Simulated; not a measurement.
## NaCuO, a database entry at a rescaled volume

```yaml
crystal:
  lattice:
    - [-4.39750, 4.39750, 2.31562]
    - [4.39750, -4.39750, 2.31562]
    - [4.39750, 4.39750, -2.31562]
  atoms:
    - { symbol: O, position: [0.00000, 0.29170, 0.29170] }
    - { symbol: O, position: [0.29170, 0.00000, 0.29170] }
    - { symbol: O, position: [0.00000, 0.70830, 0.70830] }
    - { symbol: O, position: [0.70830, 0.00000, 0.70830] }
    - { symbol: Na, position: [0.17360, 0.50000, 0.67360] }
    - { symbol: Na, position: [0.50000, 0.82640, 0.32640] }
    - { symbol: Na, position: [0.82640, 0.50000, 0.32640] }
    - { symbol: Na, position: [0.50000, 0.17360, 0.67360] }
    - { symbol: Cu, position: [0.14830, 0.14830, 0.29660] }
    - { symbol: Cu, position: [0.14830, 0.85170, 0.00000] }
    - { symbol: Cu, position: [0.85170, 0.85170, 0.70340] }
    - { symbol: Cu, position: [0.85170, 0.14830, 0.00000] }
```

Single point with PBE, with U_eff = 4.24 eV on Cu d, U_eff = 5.95 eV on O p (all-electron-ortho-atomic projectors), collinear spin. Cutoff 420 eV, PAW datasets, 5×5×5 Γ-centred k mesh, fermi-dirac filling (width 0.063 eV).

The state carries no moments; the state need not be the lowest.

**Question.** Is the cell too large or too small?

**Answer.** The pressure is 2.6 GPa (compression positive), so with the atoms held at these fractions the cell would first expand. The principal stresses 1.0, 3.5, 3.5 GPa differ, so its shape would change too.

**Question.** What do density and ELF say about some of the short contacts?

**Answer.** O–Cu at 1.81 Å: least valence density 0.91 e/Å³ and ELF 0.25 there. Na–O at 2.34 Å: least valence density 0.15 e/Å³ and ELF 0.03 there, a closed-shell (ionic or weak) contact. These are pseudo-fields; inside the PAW spheres they differ from the all-electron ones.

**Question.** What is the band gap?

**Answer.** The gap is 2.34 eV, indirect or between spins (the least direct gap found is 2.36 eV).

**Question.** Which atom feels the largest force, and which way?

**Answer.** The largest is on O1 (and as large on other atoms): 0.46 eV/Å, components (0.46, 0.00, 0.00). It makes 134° with the line to a nearest neighbour, Cu9 at 1.81 Å.

**Question.** Which element gives electrons and which takes them?

**Answer.** Bader charges in e: Na +0.86, Cu +0.46, O -1.32. In the mean Na gives up most and O takes most.

**Question.** Which orbitals make up the band edges?

**Answer.** Within 0.7 eV of the edges, the states project mainly on Cu d (58 %) and O p (28 %) below the gap and on Na s (44 %), O p (13 %) and Cu d (12 %) above it.

Origin: a database entry at a rescaled volume. Caveats: the input typed no starting moments.

Time and hardware: the run behind this (12 atoms in its input) took 79 s of wall time on 2 threads (processor not recorded). The program was a development build.
